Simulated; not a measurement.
**Cu2O: a test of stability by relaxation**

This session takes Cu2O and sets out to disturb the structure and relax it again and break the symmetry and see whether a relaxation comes back.

The COD entry's cell or inner coordinates are ideal or old and differ from later refinements, so a difference from it is no clean test against experiment.

Method: DFT PBE, scalar-relativistic, plane waves, PAW.

4 further runs of the same task are left out: 3 that didn't finish, 1 set aside as unsound or not needed.

### 1 The structure to begin with

It takes space group Pn-3m (No. 224, cubic). The conventional cell has a = 4.298 Å, b = 4.298 Å, c = 4.298 Å, α = 90.00°, β = 90.00°, γ = 90.00°. Cu (site symmetry -3m) is surrounded by 2 O at 1.86 Å. Around O (site symmetry -43m) lie 4 Cu at 1.86 Å.

Coordinates:

```xyz
6
Lattice="4.2982 0.0000 0.0000 0.0000 4.2982 0.0000 0.0000 0.0000 4.2982" Properties=species:S:1:pos:R:3 pbc="T T T"
Cu    1.0746    1.0746    1.0746
Cu    1.0746    3.2237    3.2237
Cu    3.2237    3.2237    1.0746
Cu    3.2237    1.0746    3.2237
O     0.0000    0.0000    0.0000
O     2.1491    2.1491    2.1491
```

It is the result of an earlier relaxation at this level (volume 13.23 Å³/atom; gap on the mesh: 0.48 eV).

### 2 Zero of the scan

The input, input.yaml:

```yaml
crystal:
  lattice:
    - [4.2982410444, 0.0, 0.0]
    - [0.0, 4.2982410444, 0.0]
    - [0.0, 0.0, 4.2982410444]
  atoms:
    - { symbol: Cu, position: [0.25, 0.25, 0.25] }
    - { symbol: Cu, position: [0.25, 0.75, 0.75] }
    - { symbol: Cu, position: [0.75, 0.75, 0.25] }
    - { symbol: Cu, position: [0.75, 0.25, 0.75] }
    - { symbol: O, position: [0.0, 0.0, 0.0] }
    - { symbol: O, position: [0.5, 0.5, 0.5] }
basis:
  ecutwfc: 420
kpoints:
  mp_grid: { grid: [6, 6, 6] }
hamiltonian:
  xc: pbe
scf:
  occupations: { method: gaussian, width: 0.05 }
output:
  forces: true
  stress: true
  eigenvalues: true
  write_density: true
  write_potential: true
  elf: true
  volumetric_format: npy
```

The run is started by

```console
$ dft run input.yaml --threads 1 --pin off --max-ram 2560MiB --backend cpu --events-out ev --progress --plain --runs-dir out
```

What it wrote (excerpt; [...] marks lines left out):

```text
Warning: RAYON_NUM_THREADS=1 ignored (pool sized by the plan → 1); use --threads N
[...]
Pseudopotentials: kind: paw
Pseudopotential: Cu, paw, valence charge 19, recommended cutoff 420 eV (normal), Cu.paw
Pseudopotential: O, paw, valence charge 6, recommended cutoff 420 eV (normal), O.paw
Functional definition: PBE
[...]
Crystal: 6 atoms, lattice volume = 79.409 Å³
Basis set: ecut = 420 eV, 1551 PW (Γ), exchange–correlation on 60×60×60 points (8 copies of the dense FFT grid, shifted against one another)
Bands: 53, of which v1, the nominal top of the filled ones, is band 44 counted from 1 (43 counted from 0)
Symmetry: 48 space group operations
Space group: Pn-3m (ITA 224), of the structure as read, at distance tolerance 4.3e-5 Å
[...]
SCF converged after 8 iterations
Free energy (F): -27632.990591 eV
[...]
E sigma→0 (E₀):  -27632.990591 eV
Fermi energy:    10.777290 eV
[...]
--- Forces (eV/Å), atoms counted from 1 ---
  atom   1  Cu     0.00000000    -0.00000000     0.00000000
  atom   2  Cu     0.00000000    -0.00000000    -0.00000000
  atom   3  Cu     0.00000000    -0.00000000    -0.00000000
  atom   4  Cu     0.00000000    -0.00000000     0.00000000
  atom   5  O      0.00000000     0.00000000    -0.00000000
  atom   6  O      0.00000000     0.00000000    -0.00000000
[...]
--- Stress (GPa, compression-positive) ---
        0.021366       0.000000       0.000000
        0.000000       0.021366       0.000000
        0.000000       0.000000       0.021366
  P = ⅓ Tr σ = 0.0214 GPa (0.214 kbar)
--- Band table (eV; the first three rows and the last of 20) ---
[...]
```

It took 5.5 s on 1 thread of Arm Neoverse V2, shared host; peak memory 0.36 GiB.

Density in a lattice plane of the grid's cell (edges 4.30 and 4.30 Å, at 0.250 of the third edge), which holds Cu.

Ten even steps from ' ' (0.05 e/Å³) to '@' (53.02 e/Å³):
```
                                                
                                                
                                ..::::::..      
                                ::++**++::      
                              ..--##@@##--..    
                                ::++**++::      
                                ..::::::..      
                                                
                                                
                                                
                                                
                                                
        ..::::::..                              
        ::++**++::                              
      ..--##@@##--..                            
        ::++**++::                              
        ..::::::..                              
                                                
                                                
                                                
```
Columns run along the first of these edges and rows up along the second, over one cell in 24 and 20 even steps from the bottom left corner. Atoms in the plane (fractional): Cu at (0.25, 0.25), Cu at (0.75, 0.75).

ELF in the same plane.

Ten even steps from '0' (0.03) to '9' (0.88):
```
332110011111111111111112
221100000001111222221111
111000000001112234443111
110000000001112357875211
110000000001112368986321
110000000001111257875321
110000000011111134443221
110000000112211112222211
111111001123321111111111
111111111123332111111111
111111111112332110011111
111222221111221100000001
112234443111111000000001
112357875211110000000001
112368986321110000000001
111257875321110000000001
111134443221110000000011
211112222211110000000112
321111111111111111001123
332111111111111111111123
```
Columns run along the first of these edges and rows up along the second, over one cell in 24 and 20 even steps from the bottom left corner. Atoms in the plane (fractional): Cu at (0.25, 0.25), Cu at (0.75, 0.75).

Both are smooth fields of the valence electrons: close to the nuclei they are not physical.

Maxima of ELF outside the ion cores: 0.83 in the shell around O, 0.6 Å from O.

The reference gives a free energy of -27632.9906 eV, pressure 0.02 GPa, largest force 0.000 eV/Å and gap on the mesh 0.48 eV.

### 3 Breaking the symmetry

All Cu atoms moved 0.2 Å in one direction. Displacements in the unstrained cell, with the mean shift removed:

| atom | ux (Å) | uy (Å) | uz (Å) |
| --- | --- | --- | --- |
| Cu1 | -0.005 | -0.063 | -0.022 |
| Cu2 | -0.005 | -0.063 | -0.022 |
| Cu3 | -0.005 | -0.063 | -0.022 |
| Cu4 | -0.005 | -0.063 | -0.022 |
| O5 | 0.010 | 0.125 | 0.045 |
| O6 | 0.010 | 0.125 | 0.045 |

### 4 Single point of the disturbed structure

The input, input.yaml:

```yaml
crystal:
  lattice:
    - [4.2982410444, 0.0, 0.0]
    - [0.0, 4.2982410444, 0.0]
    - [0.0, 0.0, 4.2982410444]
  atoms:
    - { symbol: Cu, position: [0.2488283577, 0.2354357665, 0.2447964148] }
    - { symbol: Cu, position: [0.2488283577, 0.7354357665, 0.7447964148] }
    - { symbol: Cu, position: [0.7488283577, 0.7354357665, 0.2447964148] }
    - { symbol: Cu, position: [0.7488283577, 0.2354357665, 0.7447964148] }
    - { symbol: O, position: [0.0023432846, 0.029128467, 0.0104071705] }
    - { symbol: O, position: [0.5023432846, 0.529128467, 0.5104071705] }
basis:
  ecutwfc: 420
kpoints:
  mp_grid: { grid: [6, 6, 6] }
hamiltonian:
  xc: pbe
scf:
  occupations: { method: gaussian, width: 0.05 }
output:
  forces: true
  stress: true
  eigenvalues: true
```

The run is started by

```console
$ dft run input.yaml --threads 1 --pin off --max-ram 2560MiB --backend cpu --events-out ev --progress --plain --runs-dir out
```

What it wrote (excerpt; [...] marks lines left out):

```text
Warning: RAYON_NUM_THREADS=1 ignored (pool sized by the plan → 1); use --threads N
[...]
[... 4 set-up lines as earlier in the session ...]
[...]
Crystal: 6 atoms, lattice volume = 79.409 Å³
[...]
  atom   3  Cu     0.87144425     1.17301650    -0.73343579
  atom   4  Cu    -0.61531427     0.98647716    -0.52298699
  atom   5  O     -1.10100848    -3.19929042    -1.47020579
  atom   6  O      0.50713740    -3.06100686    -1.10477144
[...]
--- Stress (GPa, compression-positive) ---
        4.766582       0.391314       0.181521
        0.391314       0.612766       1.668211
        0.181521       1.668211       4.173534
  P = ⅓ Tr σ = 3.1843 GPa (31.843 kbar)
--- Band table (eV; the first three rows and the last of 112) ---
[...]
```

Wall time 51 s (1 thread of Arm Neoverse V2, shared host); peak memory 0.54 GiB.

[end of part 1 of 3]
